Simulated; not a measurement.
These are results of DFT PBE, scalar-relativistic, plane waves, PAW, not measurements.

Cutoff 420 eV; k points 12×12×4 on the computed 4-atom cell (Γ-centred); Gaussian smearing, width 0.10 eV; no spin polarisation.

```xyz
4
Lattice="4.3931 0.0000 0.0000 -2.1966 3.8045 0.0000 0.0000 0.0000 11.8045" Properties=species:S:1:pos:R:3 pbc="T T T"
Sr    2.1966    1.2682    0.0000
Sr    0.0000    0.0000    3.1587
Sr    0.0000    0.0000    8.6458
Mg    2.1966    1.2682    5.9023
```

Question: Is this geometry at equilibrium? Which atom feels the largest force?

Answer: It isn't. Atom 2 (Sr) feels (0.00, 0.00, 0.42) eV/Å, 0.422 eV/Å in size, and symmetry-related atoms feel the same size.

Question: Give all forces and the stress.

Answer:
| atom | Fx | Fy | Fz |
| --- | --- | --- | --- |
| Sr1 | 0.000 | 0.000 | 0.000 |
| Sr2 | 0.000 | 0.000 | 0.422 |
| Sr3 | 0.000 | 0.000 | -0.422 |
| Mg4 | 0.000 | 0.000 | 0.000 |
Stress (GPa, compression positive):
```
-0.98  0.00  0.00
 0.00 -0.98  0.00
 0.00  0.00  1.04
```

Cost: the PBE single point behind this (4 atoms in its input) needed 42 s of wall time on one thread (processor not recorded). The program was a development build.
